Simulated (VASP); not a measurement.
Write the native input for VASP 6.6.1 that does the following.

```yaml
Task: single point
Functional: PBE
Potentials_or_basis: VASP PAW PBE potentials, release 64 (Tl_d_GW, Cl_GW)
Cutoff: 500 eV
k_mesh: 5 × 5 × 5
Occupations: gaussian, width 0.02 eV
Spin: no spin polarisation
Further_INCAR_settings: ALGO = Fast; EDIFF = 1e-06; NBANDS = 18
```

The structure of TlCl lies in POSCAR:

```
TlCl
1.0
    0.0000000000      3.2195507644      3.2195507644
    3.2195507644      0.0000000000      3.2195507644
    3.2195507644      3.2195507644      0.0000000000
Tl Cl
1 1
Direct
    0.0000000000      0.0000000000      0.0000000000
    0.5000000000      0.5000000000      0.5000000000
```

The cell comes from a database or a generator and needn't be the stable form of this composition.

The input as run:

INCAR

```
ALGO     = Fast           # electronic algorithm
EDIFF    = 1E-6           # SCF threshold, eV
ENCUT    = 500            # plane-wave cutoff, eV
GGA      = PE             # functional
ISIF     = 2              # what is computed and relaxed
ISMEAR   = 0              # smearing method
LASPH    = True           # aspherical terms in the spheres
LCHARG   = False          # write CHGCAR
LREAL    = False          # projectors in reciprocal space
LWAVE    = False          # write WAVECAR
NBANDS   = 18             # bands
NELM     = 80             # most SCF steps
PREC     = Accurate       # precision mode
SIGMA    = 0.02           # smearing width, eV
```

KPOINTS

```
k-points
0
Gamma
  5 5 5
```

Potentials or basis: VASP PAW PBE potentials, release 64 (Tl_d_GW, Cl_GW).

Launch:

```console
$ cat potpaw_PBE.64/Tl_d_GW/POTCAR potpaw_PBE.64/Cl_GW/POTCAR > POTCAR
$ mpirun -np 1 vasp_std > vasp.out
```

Results of the run:

The pressure is 0.7 GPa and the band gap on the k mesh is 2.98 eV, direct.

Caveat: spin-orbit coupling is left out, which as a rule narrows the gap of such compounds by several tenths of an eV; an odd mesh through Γ misses points on the zone boundary, where band edges often lie.

It took 13 s on 1 thread of Intel(R) Xeon(R) Platinum 8488C (Sapphire Rapids) (shared host), peak memory 0.21 GiB.
